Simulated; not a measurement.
A (001) slab of Si$_{2}$W (I4/mmm (No. 139)), 8 planes, outer planes Si (top) and Si (bottom), with 8 atoms (Si6W2) in a surface cell of A = 10.426 Å², as cut from the bulk:

```xyz
8
Lattice="3.2290 0.0000 0.0000 0.0000 3.2290 0.0000 0.0000 0.0000 24.1975" Properties=species:S:1:pos:R:3 pbc="T T T"
Si    1.6145    1.6145    7.5000
Si    0.0000    0.0000    8.8307
W     1.6145    1.6145   10.1320
Si    0.0000    0.0000   11.4334
Si    1.6145    1.6145   12.7641
W     0.0000    0.0000   14.0655
Si    1.6145    1.6145   15.3668
Si    0.0000    0.0000   16.6975
```

These are results of an electronic-structure code, DFT PBE, scalar-relativistic, plane waves, PAW, not measurements. Settings: cutoff 420 eV, Γ-centred mesh 11×11×1 on the computed 8-atom cell, Gaussian smearing of 0.10 eV; no spin polarisation. The cell repeats along c with a dipole correction in the vacuum.

The relaxed slab holds 2 formula units of Si2W and 2 further Si. Against those formula units in the bulk and the further Si in its standard state it lies 3.092 eV higher. The formation energy of Si2W from the standard states is -1.016 eV a formula unit (uncorrected, no zero-point or thermal terms).

(1) Over what range can the chemical potential of Si vary, and what is the surface energy at both ends?

(2) How does its energy depend on growth conditions?

Results:

(1) In contact with the bulk, 2μ(Si) + μ(W) is fixed. With Δμ counted from the standard states, Δμ(Si) ≤ 0 keeps elemental Si from forming, and Δμ(W) ≤ 0 requires Δμ(Si) ≥ ΔH/2 = -0.508 eV. Other compounds of Si and W can narrow this range. Then γ, the mean of both faces, = [3.092 eV − 2.00·Δμ(Si)]/(2A). At the Si-rich end (Δμ = 0): 3.092/(2 × 10.426) × 16.02 = 2.38 J/m². At the Si-poor end: (3.092 + 1.016)/(2 × 10.426) × 16.02 = 3.16 J/m².

(2) It carries an excess of Si, so its energy falls by 1.54 J/m² for each eV that μ(Si) rises: Si-rich conditions lower it; whether it appears depends on the other terminations.

The Si-terminated face is costly throughout the allowed range: 2.38 J/m² at the Si-rich end and 3.16 J/m² at the Si-poor end. Because the two faces of the slab as cut are equivalent by symmetry, the mean should describe each face rather than hide a difference between them.

The cost probably comes mainly from broken W–Si bonds. The cut runs between a W plane and a Si plane, so each outer Si atom loses most of its W neighbours, and with them much of the W d–Si p hybridisation that holds the silicide together. It keeps its bonds within the Si double layer, but these can't replace the lost ones. The dependence on chemical potential has a separate origin: the excess Si must be taken from a reservoir, and at the Si-poor end that Si is already strongly bound as silicide. This raises the energy but doesn't account for most of it. The small surface cell also excludes reconstructions with a larger period, such as Si dimerisation, which could lower the energy.

Time and hardware: 6 of the runs behind this took 1.4 s to 1.8 min of wall time each (median 24 s), on one thread of Intel Xeon 6975P-C (Granite Rapids) or Intel Xeon Platinum 8259CL (Skylake/Cascade Lake), where recorded. For example: PBE single point (2 runs, 3 to 8 atoms), 18 to 30 s each; PBE cell relaxation (3 atoms), 65 s; PBE relaxation (8 atoms), 1.8 min. Launch command of the longest: `dft run input.yaml --threads 1 --pin off --max-ram 2560MiB --backend cpu --events-out ev --progress --plain --runs-dir out`. The times give a sense of scale, and aren't a controlled comparison. Some hosts were shared, so the times are rough. The program was a development build.
